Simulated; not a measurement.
**InP (F-43m), an elastic constant from a strain scan**

The calculation used an electronic-structure code, DFT PBE, scalar-relativistic, plane waves, PAW. Cutoff 420 eV, Γ-centred 10×10×10 k-points, Gaussian smearing of 0.05 eV. No spin polarisation. Energies are free energies at this smearing, counted from the undisturbed cell; pressure is positive in compression.

Zero of the scan (relaxed at this level):

```
In P
1.0
     0.00000    2.98003    2.98003
     2.98003    0.00000    2.98003
     2.98003    2.98003    0.00000
In P
1 1
Cartesian
  0.0000 0.0000 0.0000
  4.4701 4.4701 4.4701
```

The cell is strained by ε times the Voigt pattern (0, 0, 0, 0, 0, 1) (xx, yy, zz, yz, xz, xy; engineering shear) with fractional coordinates fixed. The cell holds 2 atoms in V0 = 52.93 Å³. The stress column is τ = (1/V0) dE/dε, got from the stress tensor σ (compression positive) at each point as −det(1 + εP) σ : P(1 + εP)⁻¹, with P the pattern as a tensor.

| ε | ΔE (meV/atom) | τ (GPa) |
| --- | --- | --- |
| -0.1312 | 88.172 | -8.285 |
| -0.1125 | 64.516 | -7.037 |
| -0.0937 | 44.571 | -5.814 |
| -0.0750 | 28.460 | -4.622 |
| -0.0562 | 15.936 | -3.446 |
| -0.0375 | 7.080 | -2.290 |
| -0.0187 | 1.757 | -1.140 |
| 0.0000 | 0.000 | 0.000 |
| 0.0187 | 1.757 | 1.140 |
| 0.0375 | 7.080 | 2.290 |
| 0.0562 | 15.936 | 3.446 |
| 0.0750 | 28.460 | 4.622 |
| 0.0937 | 44.571 | 5.814 |
| 0.1125 | 64.516 | 7.037 |
| 0.1312 | 88.172 | 8.285 |
| 0.1500 | ? | ? |

Q: Which combination of elastic constants does this scan measure, and how large is it?

A: For small ε, τ = τ0 + Kε with K = pᵀCp, which for this pattern is C44 in the cubic axes. The parabola through τ at ε = -0.0187, 0 and 0.0187 has slope K = 61 GPa at zero. The energies per cell, E = NΔE, of the same two points give K = 2[E(ε₊)/ε₊ − E(ε₋)/ε₋]/[(ε₊ − ε₋)V0] = 61 GPa, in agreement. These are clamped-ion values.

Q: Predict the withheld row at ε = 0.1500 from the harmonic law, and compare.

A: ΔE = V0(τ0 ε + Kε²/2)/N = 113.243 meV/atom and τ = 9.14 GPa. The calculation gives 115.892 meV/atom and 9.57 GPa, a miss of 2.3 % of the harmonic energy, so the harmonic law still holds here.

Forces appear on the atoms along this scan, and letting them relax would lower the energy and soften the response.

Run times: 9 of the runs behind this (PBE single point; inputs of 2 atoms) took 2.6 to 5.6 s of wall time each (median 5.2 s), on 1 to 2 threads of Arm Neoverse V1 or Intel Xeon 6975P-C (Granite Rapids). Launch command of the longest: `dft run input.yaml --threads 1 --pin off --max-ram 2560MiB --backend cpu --events-out ev --progress --plain --runs-dir out`. The hosts were shared, and the program was a development build.
